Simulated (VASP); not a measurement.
Mg3Sb2: relaxation of cell and atoms with revPBE

Mg3Sb2:

```
CELL_PARAMETERS angstrom
4.58200 0.00000 0.00000
-2.29100 3.96813 0.00000
0.00000 0.00000 7.24400
ATOMIC_POSITIONS crystal
Sb 0.66667 0.33333 0.76500
Sb 0.33333 0.66667 0.23500
Mg 0.00000 0.00000 0.00000
Mg 0.66667 0.33333 0.37000
Mg 0.33333 0.66667 0.63000
```

```yaml
Program: VASP 6.6.1
Task: relaxation of cell and atoms
Functional: revPBE
Potentials_or_basis: VASP PAW PBE potentials, release 64 (Sb, Mg)
Cutoff: 600 eV
k_mesh: 7 × 7 × 4
Occupations: fermi-dirac, width 0.05 eV
Spin: no spin polarisation
Further_INCAR_settings: ALGO = Normal; EDIFF = 1e-06; IBRION = 2; EDIFFG = -0.005; NSW = 40; ISIF = 3
```

* Relaxed volume: 27.18 Å³/atom
* Relaxed cell: a = 4.631 Å, b = 4.631 Å, c = 7.317 Å, α = 90.00°, β = 90.00°, γ = 120.00°
* Space group after relaxing (to 0.05 Å): P-3m1 (No. 164)
* Energy gained by relaxing: 11.9 meV/atom
* Ionic steps: 9
* Pressure after relaxing: 0.0 GPa
* Band gap on the k mesh: 0.22 eV, indirect (least direct gap 0.97 eV)

The path:
| step | energy change (eV) | largest force (eV/Å) | pressure (GPa) | volume (Å³) |
| --- | --- | --- | --- | --- |
| 1 | 0.0000 | 0.5298 | 1.91 | 131.71 |
| 2 | -0.0494 | 0.1976 | -0.31 | 137.78 |
| 3 | -0.0494 | 0.2004 | -0.29 | 137.72 |
| 4 | -0.0544 | 0.1430 | -0.17 | 137.10 |
| 5 | -0.0586 | 0.0453 | 0.05 | 136.04 |
| 6 | -0.0587 | 0.0258 | 0.09 | 135.82 |
| 7 | -0.0596 | 0.0047 | -0.02 | 136.07 |
| 8 | -0.0596 | 0.0077 | -0.05 | 136.15 |
| 9 | -0.0597 | 0.0013 | 0.02 | 135.90 |

Final structure:
```yaml
crystal:
  lattice:
    - [4.63112, 0.00000, 0.00000]
    - [-2.31556, 4.01066, 0.00000]
    - [0.00000, 0.00000, 7.31656]
  atoms:
    - { symbol: Sb, position: [0.66667, 0.33333, 0.77401] }
    - { symbol: Sb, position: [0.33333, 0.66667, 0.22599] }
    - { symbol: Mg, position: [0.00000, 0.00000, 0.00000] }
    - { symbol: Mg, position: [0.66667, 0.33333, 0.36755] }
    - { symbol: Mg, position: [0.33333, 0.66667, 0.63245] }
```

Levels at points of the mesh, in eV from the valence-band top:
```csv
k point,band 4,band 5,band 6,band 7,band 8,band 9,band 10,band 11,band 12
"(0.00, 0.00, 0.00)",-1.07,-1.07,-0.39,-0.39,0.00,0.97,1.17,3.02,3.02
"(0.00, 0.00, 0.50)",-2.92,-0.77,-0.77,-0.71,-0.71,1.73,1.77,2.68,2.68
```

Run time: 2.4 min on 1 thread of AMD EPYC 9R45 96-Core Processor (Zen 5), on a shared host, peak memory 0.31 GiB.

Caveat: the PAW data sets were made with another functional, which shifts forces and pressure a little; spin-orbit coupling is left out, which moves the levels of the heavy elements; an odd mesh through Γ misses points on the zone boundary, where band edges often lie. revPBE gives volumes clearly too large for solids.
